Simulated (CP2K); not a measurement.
# MoPt2 (Immm) in CP2K: further runs, part 2 of 2

CP2K 2026.2. The steps go on from the part before.

## 3. Band structure, LDA

The input, mopt2_bands.inp:

```
&GLOBAL
  PROJECT mopt2_bands
  RUN_TYPE ENERGY_FORCE
  PRINT_LEVEL LOW
&END GLOBAL
&FORCE_EVAL
  METHOD QS
  STRESS_TENSOR ANALYTICAL
  &DFT
    BASIS_SET_FILE_NAME BASIS_MOLOPT_UZH
    POTENTIAL_FILE_NAME GTH_POTENTIALS
    &MGRID
      CUTOFF 450
      REL_CUTOFF 60
      NGRIDS 4
    &END MGRID
    &QS
      METHOD GPW
      EPS_DEFAULT 1.0E-10
    &END QS
    &KPOINTS
      SCHEME MONKHORST-PACK 12 12 12
      GAMMA_CENTERED T
      SYMMETRY T
      SYMMETRY_BACKEND SPGLIB
    &END KPOINTS
    &SCF
      SCF_GUESS ATOMIC
      EPS_SCF 1.0E-6
      MAX_SCF 100
      ADDED_MOS 21
      CHOLESKY OFF
      EPS_EIGVAL 1.0E-7
      &DIAGONALIZATION ON
        ALGORITHM STANDARD
      &END DIAGONALIZATION
      &MIXING ON
        METHOD BROYDEN_MIXING
        ALPHA 0.4
        BETA 1.5
        NBUFFER 8
      &END MIXING
      &SMEAR ON
        METHOD FERMI_DIRAC
        ELECTRONIC_TEMPERATURE [K] 300.557
      &END SMEAR
    &END SCF
    &XC
      &XC_FUNCTIONAL
        &LDA_X
        &END LDA_X
        &LDA_C_PW
        &END LDA_C_PW
      &END XC_FUNCTIONAL
    &END XC
    &PRINT
      &KPOINTS ON
      &END KPOINTS
      &MULLIKEN ON
      &END MULLIKEN
      &MO ON
        ENERGIES T
        OCCUPATION_NUMBERS T
        &EACH
          QS_SCF 0
        &END EACH
        ADD_LAST NUMERIC
      &END MO
      &LOWDIN ON
      &END LOWDIN
      &HIRSHFELD ON
        SHAPE_FUNCTION DENSITY
      &END HIRSHFELD
      &BAND_STRUCTURE
        FILE_NAME bands.bs
        ADDED_MOS 6
        &KPOINT_SET
          UNITS B_VECTOR
          NPOINTS 6
          SPECIAL_POINT GAMMA 0.00000000 0.00000000 0.00000000
          SPECIAL_POINT X -0.27781826 0.27781826 0.27781826
          SPECIAL_POINT L -0.47135577 0.47135577 0.08428074
          SPECIAL_POINT T -0.50000000 0.50000000 0.00000000
          SPECIAL_POINT W -0.75000000 0.25000000 0.25000000
          SPECIAL_POINT R -0.50000000 0.00000000 0.50000000
          SPECIAL_POINT X1 -0.72218174 -0.27781826 0.72218174
          SPECIAL_POINT Z -0.50000000 -0.50000000 0.50000000
          SPECIAL_POINT GAMMA 0.00000000 0.00000000 0.00000000
          SPECIAL_POINT Y -0.30646248 0.30646248 -0.30646248
          SPECIAL_POINT S -0.50000000 0.00000000 0.00000000
          SPECIAL_POINT W -0.75000000 0.25000000 0.25000000
        &END KPOINT_SET
        &KPOINT_SET
          UNITS B_VECTOR
          NPOINTS 6
          SPECIAL_POINT L1 -0.52864423 0.52864423 -0.08428074
          SPECIAL_POINT Y -0.30646248 0.30646248 -0.30646248
        &END KPOINT_SET
        &KPOINT_SET
          UNITS B_VECTOR
          NPOINTS 6
          SPECIAL_POINT Y1 -0.69353752 -0.30646248 0.30646248
          SPECIAL_POINT Z -0.50000000 -0.50000000 0.50000000
        &END KPOINT_SET
      &END BAND_STRUCTURE
    &END PRINT
  &END DFT
  &SUBSYS
    &CELL
      A 4.7629658040 0.0000000000 0.0000000000
      B 2.3612344100 4.1364737774 0.0000000000
      C -3.1539656945 -2.7711619947 2.2492231652
      PERIODIC XYZ
    &END CELL
    &COORD
      Pt  2.5148426755 1.4601752434 0.0000000000
      Pt  4.6093575385 2.6762985340 0.0000000000
      Mo  0.0000000000 0.0000000000 0.0000000000
    &END COORD
    &KIND Pt
      BASIS_SET TZVP-MOLOPT-PBE-GTH-q18
      POTENTIAL GTH-PADE-q18
    &END KIND
    &KIND Mo
      BASIS_SET TZVP-MOLOPT-PBE-GTH-q14
      POTENTIAL GTH-PADE-q14
    &END KIND
    &PRINT
      &ATOMIC_COORDINATES ON
      &END ATOMIC_COORDINATES
      &CELL ON
      &END CELL
    &END PRINT
  &END SUBSYS
  &PRINT
    &FORCES ON
    &END FORCES
    &STRESS_TENSOR ON
    &END STRESS_TENSOR
  &END PRINT
&END FORCE_EVAL
```

Potentials or basis: GTH_POTENTIALS Pt GTH-PADE-q18, Mo GTH-PADE-q14; TZVP-MOLOPT-PBE-GTH basis.

The run is started by

```console
$ OMP_NUM_THREADS=1 cp2k.psmp -i mopt2_bands.inp -o mopt2_bands.out
```

mopt2_bands.out:

```text

 CP2K| version string:                                       CP2K version 2026.2
 CP2K| Input file name                                           mopt2_bands.inp

 GLOBAL| Force Environment number                                              1
 GLOBAL| Basis set file name                                    BASIS_MOLOPT_UZH
 GLOBAL| Potential file name                                      GTH_POTENTIALS
 GLOBAL| MM Potential file name                                     MM_POTENTIAL
 GLOBAL| Coordinate file name                                      __STD_INPUT__
 GLOBAL| Method name                                                        CP2K
 GLOBAL| Project name                                                mopt2_bands
 GLOBAL| Run type                                                   ENERGY_FORCE
 GLOBAL| FFT library                                                       FFTW3
[... 6 lines left out ...]
 GLOBAL| Total number of message passing processes                             1
 GLOBAL| Number of threads for this process                                    1
 GLOBAL| CPU model name                                 Intel(R) Xeon(R) 6975P-C

 CELL| Volume [angstrom^3]:                                            44.313932
 CELL| Vector a [angstrom]:       4.763     0.000     0.000   |a| =     4.762966
 CELL| Vector b [angstrom]:       2.361     4.136     0.000   |b| =     4.762966
 CELL| Vector c [angstrom]:      -3.154    -2.771     2.249   |c| =     4.762966
 CELL| Angle (b,c), alpha [degree]:                                   146.466557
 CELL| Angle (a,c), beta  [degree]:                                   131.466746
 CELL| Angle (a,b), gamma [degree]:                                    60.280863
 CELL| Numerically orthorhombic:                                              NO
 CELL| Periodicity                                                           XYZ

 CELL_REF| Volume [angstrom^3]:                                        44.313932
 CELL_REF| Vector a [angstrom     4.763     0.000     0.000   |a| =     4.762966
 CELL_REF| Vector b [angstrom     2.361     4.136     0.000   |b| =     4.762966
 CELL_REF| Vector c [angstrom    -3.154    -2.771     2.249   |c| =     4.762966
 CELL_REF| Angle (b,c), alpha [degree]:                               146.466557
 CELL_REF| Angle (a,c), beta  [degree]:                               131.466746
 CELL_REF| Angle (a,b), gamma [degree]:                                60.280863
 CELL_REF| Numerically orthorhombic:                                          NO
 CELL_REF| Periodicity                                                       XYZ
[... 9 lines left out ...]
 TOTAL NUMBERS AND MAXIMUM NUMBERS

  Total number of            - Atomic kinds:                                   2
                             - Atoms:                                          3
                             - Shell sets:                                     3
                             - Shells:                                        33
                             - Primitive Cartesian functions:                 18
                             - Cartesian basis functions:                    123
                             - Spherical basis functions:                    105

  Maximum angular momentum of- Orbital basis functions:                        3
                             - Local part of the GTH pseudopotential:          2
                             - Non-local part of the GTH pseudopotential:      4

 MODULE QUICKSTEP: ATOMIC COORDINATES IN ANGSTROM

   Atom Kind Element         X             Y             Z       Z(eff)     Mass
      1    1 Pt   78      2.514843      1.460175      0.000000  18.0000 195.0840
      2    1 Pt   78      4.609358      2.676299      0.000000  18.0000 195.0840
      3    2 Mo   42      0.000000      0.000000      0.000000  14.0000  95.9600

 SCF PARAMETERS         Density guess:                                    ATOMIC
[... 117 lines left out ...]
  Exchange-correlation energy:                                -31.17587646674721
  Electronic entropic energy:                                  -0.00015429326993
  Fermi energy:                                                 0.63017698838699

  Total energy:                                              -310.17851794406272
  Total energy (extrapolated to T->0):                       -310.17844079742775

 MO| EIGENVALUES AND OCCUPATION NUMBERS FOR K POINT 1
 MO|
 MO|  Index      Eigenvalue [a.u.]        Eigenvalue [eV]             Occupation
 MO|      1              -2.978404             -81.046504               2.000000
 MO|      2              -2.977366             -81.018243               2.000000
 MO|      3              -1.598818             -43.506045               2.000000
 MO|      4              -1.317754             -35.857901               2.000000
 MO|      5              -1.309338             -35.628888               2.000000
 MO|      6              -1.303703             -35.475559               2.000000
[... 714 lines left out ...]
 MO|     45               1.656297              45.070137               0.000000
 MO|     46               1.706306              46.430942               0.000000
 MO| Sum:                                                              50.000000
 MO| E(Fermi):            0.630177 a.u.         17.147988 eV

 [... the levels of further k-points ...]

 !-----------------------------------------------------------------------------!
                     Mulliken Population Analysis

 #  Atom  Element  Kind  Atomic population                           Net charge
       1     Pt       1         18.170879                             -0.170879
       2     Pt       1         18.170878                             -0.170878
       3     Mo       2         13.658243                              0.341757
 # Total charge                             50.000000                 -0.000000

 !-----------------------------------------------------------------------------!

 !-----------------------------------------------------------------------------!
                           Hirshfeld Charges

  #Atom  Element  Kind  Ref Charge     Population                    Net charge
      1       Pt     1      18.000         18.009                        -0.009
      2       Pt     1      18.000         18.009                        -0.009
      3       Mo     2      14.000         13.981                         0.019

  Total Charge                                                            0.000
 !-----------------------------------------------------------------------------!

 LOWDIN POPULATION ANALYSIS

 #  Atom  Element  Kind  Atomic population                           Net charge
       1     Pt       1         18.087224                             -0.087224
       2     Pt       1         18.087224                             -0.087224
       3     Mo       2         13.825552                              0.174448
 # Total charge                             50.000000                 -0.000000

 KPOINTS| Band Structure Calculation
 KPOINTS| Number of k-point sets                                               3
 KPOINTS| Number of added MOs/bands                                            6
 KPOINTS| Number of k-points in set    1                                      67
 KPOINTS| In units of b-vector [2pi/Bohr]
 KPOINTS| Special point     1       GAMMA     0.000000     0.000000     0.000000
 KPOINTS| Special point     2           X    -0.277818     0.277818     0.277818
 KPOINTS| Special point     3           L    -0.471356     0.471356     0.084281
 KPOINTS| Special point     4           T    -0.500000     0.500000     0.000000
 KPOINTS| Special point     5           W    -0.750000     0.250000     0.250000
 KPOINTS| Special point     6           R    -0.500000     0.000000     0.500000
 KPOINTS| Special point     7          X1    -0.722182    -0.277818     0.722182
 KPOINTS| Special point     8           Z    -0.500000    -0.500000     0.500000
 KPOINTS| Special point     9       GAMMA     0.000000     0.000000     0.000000
 KPOINTS| Special point    10           Y    -0.306462     0.306462    -0.306462
 KPOINTS| Special point    11           S    -0.500000     0.000000     0.000000
 KPOINTS| Special point    12           W    -0.750000     0.250000     0.250000
 KPOINTS| Number of k-points in set    2                                       7
 KPOINTS| In units of b-vector [2pi/Bohr]
 KPOINTS| Special point     1          L1    -0.528644     0.528644    -0.084281
 KPOINTS| Special point     2           Y    -0.306462     0.306462    -0.306462
 KPOINTS| Number of k-points in set    3                                       7
 KPOINTS| In units of b-vector [2pi/Bohr]
 KPOINTS| Special point     1          Y1    -0.693538    -0.306462     0.306462
 KPOINTS| Special point     2           Z    -0.500000    -0.500000     0.500000

 ENERGY| Total FORCE_EVAL ( QS ) energy [hartree]           -310.178519053679111

 FORCES| Atomic forces [hartree/bohr]
 FORCES|   Atom     x               y               z               |f|
 FORCES|      1 -1.01445846E-01 -5.89018028E-02 -6.87825638E-09   1.17305934E-01
 FORCES|      2  1.01445832E-01  5.89018190E-02  6.67372181E-09   1.17305930E-01
 FORCES|      3  1.38907209E-08 -1.61686329E-08  2.05364502E-10   2.13171056E-08
 FORCES| Sum    -7.11353476E-13 -5.32512544E-13  8.29938347E-13
 FORCES| Total atomic force                                       1.21589105E-12

 STRESS| Analytical stress tensor [bar]
 STRESS|                        x                   y                   z
 STRESS|      x        1.14723193812E+05   1.06374263207E+05   1.07723539087E+04
 STRESS|      y        1.06374263207E+05  -6.71904946859E+03  -1.85544661475E+04
 STRESS|      z        1.07723539087E+04  -1.85544661475E+04  -8.39897822936E+04
 STRESS| 1/3 Trace                                             8.00478734999E+03
 STRESS| Determinant                                           9.33887922609E+14

 STRESS| Eigenvectors and eigenvalues of the analytical stress tensor [bar]
 STRESS|                        1                   2                   3
 STRESS| Eigenvalues  -9.90491847321E+04  -5.34233754190E+04   1.76486922201E+05
 STRESS|      x          -0.288473723194     -0.410988032176      0.864795784237
 STRESS|      y           0.496836140738      0.707831616770      0.502123741280
 STRESS|      z           0.818496646470     -0.574511305118     -0.000002885912
```

It took 5.1 min on 1 thread of Intel Xeon 6975P-C (Granite Rapids), shared host; peak memory 0.9 GiB.

What came out:

| Property | Result |
| --- | --- |
| Free energy | -8440.3867 eV |
| Pressure | 0.8 GPa |
| Largest force | 6.032 eV/Å |
| Band gap on the k mesh | none (metal or under the smearing width) |
| Mulliken charges | Pt -0.17; Mo +0.34 e |
| Hirshfeld charges | Pt -0.01; Mo +0.02 e |

Forces in eV/Å, atoms in the order of the input:
```
Pt  -5.217 -3.029  0.000
Pt   5.217  3.029  0.000
Mo   0.000  0.000  0.000
```

Stress tensor (GPa, compression positive):
```
11.47 10.64  1.08
10.64 -0.67 -1.86
 1.08 -1.86 -8.40
```

Levels at the corners of the path, in eV from the Fermi level:
```
point  band 22  band 23  band 24  band 25  band 26  band 27  band 28  band 29
    Γ    -2.94    -2.10    -1.71    -1.52    -0.80     1.02     2.39     5.11
    X    -1.10    -0.98     0.27     0.48     0.72     1.65     2.06     2.29
    L    -1.66    -1.49    -0.29    -0.23     0.64     1.30     3.32     4.62
    T    -2.49    -0.59    -0.35    -0.20     0.41     0.67     3.09     4.94
    W    -2.65    -1.80    -1.63     0.17     1.04     2.92     3.16     3.73
    R    -1.59     0.22     0.53     0.70     1.85     1.92     2.39     2.56
   X1    -1.10    -0.98     0.27     0.48     0.72     1.65     2.06     2.29
    Z    -2.72    -1.79    -1.22    -0.68     1.20     1.23     1.72     1.94
    Γ    -2.94    -2.10    -1.71    -1.52    -0.80     1.02     2.39     5.11
    Y    -2.71    -2.07    -1.85    -1.28    -0.77     0.88     1.42     1.56
    S    -2.62    -2.52    -1.83    -0.89     0.12     1.18     1.74     1.91
    W    -2.65    -1.80    -1.63     0.17     1.04     2.92     3.16     3.73
   L1    -1.66    -1.49    -0.29    -0.23     0.64     1.30     3.32     4.62
    Y    -2.71    -2.07    -1.85    -1.28    -0.77     0.88     1.42     1.56
   Y1    -2.71    -2.07    -1.85    -1.28    -0.77     0.88     1.42     1.56
    Z    -2.72    -1.79    -1.22    -0.68     1.20     1.23     1.72     1.94
```

Caveat: Mulliken charges move with the basis; spin-orbit coupling is left out, which moves the levels of the heavy elements; the basis of atomic orbitals isn't converged, which shifts pressures, moduli and gaps; forces of over 1 eV/Å show positions far from the minimum, so gaps and moduli don't describe the material at rest.
